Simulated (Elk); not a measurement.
# YbPb: a sweep of one setting

```yaml
crystal:
  lattice:
    - [3.56486, 0.00000, 0.00000]
    - [0.00000, 3.56486, 0.00000]
    - [0.00000, 0.00000, 4.58198]
  atoms:
    - { symbol: Yb, position: [0.50000, 0.50000, 0.50000] }
    - { symbol: Pb, position: [0.00000, 0.00000, 0.00000] }
```

Atom numbers follow the list: Yb1, Pb2.

Structure from Materials Project entry mp-2673 (possibly hypothetical), not relaxed further.

Semilocal functionals without a Hubbard term describe localised f shells poorly; where the shell is localised, the real material differs.

No spin–orbit coupling, which matters for the heavy atoms here.

Sphere radii of the base run: Yb 2.80, Pb 2.80 bohr.

All numbers below come from DFT, PBE, all-electron APW+lo, Dirac cores, scalar-relativistic bands in Elk 11.2.3 with local patches.

Settings: a Γ-centred 8×8×6 k mesh, Fermi–Dirac smearing of 0.0544 eV, R·Kmax = 8 on the mean sphere radius, lmax = 10, no spin polarisation; no run of a second program bears this one out, and levels, gaps and moments can depend on Elk's basis and start. One setting is then changed at a time.

```csv
smearing,free energy less the base's (meV/atom),Vzz Pb2 (10²¹ V/m²),Yb1 1s below the Fermi level (eV),charge in the sphere of Yb1 (e),loops,basis size at Γ
Fermi–Dirac 0.0544 eV (base),0.0,-42.65,61166.96,68.287,21,188
Gaussian 0.0544 eV,3.2,-42.61,61166.94,68.289,20,188
Fermi–Dirac 0.136 eV,?,?,61167.21,68.274,22,188
Fermi–Dirac 0.00544 eV,3.7,-42.71,61166.92,68.289,20,188
```

Question: Fill in "Vzz Pb2 (10²¹ V/m²)" for the row "Fermi–Dirac 0.136 eV".

Answer: -41.76.

Question: What belongs in the row "Fermi–Dirac 0.136 eV", column "free energy less the base's (meV/atom)"?

Answer: -31.5.

Timing: 4 timed runs behind this (inputs of 2 atoms) took 65 to 99 s of wall time each, on one thread of Arm Neoverse V2 (where recorded). Launch command of the longest: `OMP_NUM_THREADS=1 elk`. Some hosts were shared with other jobs, which can slow a run.
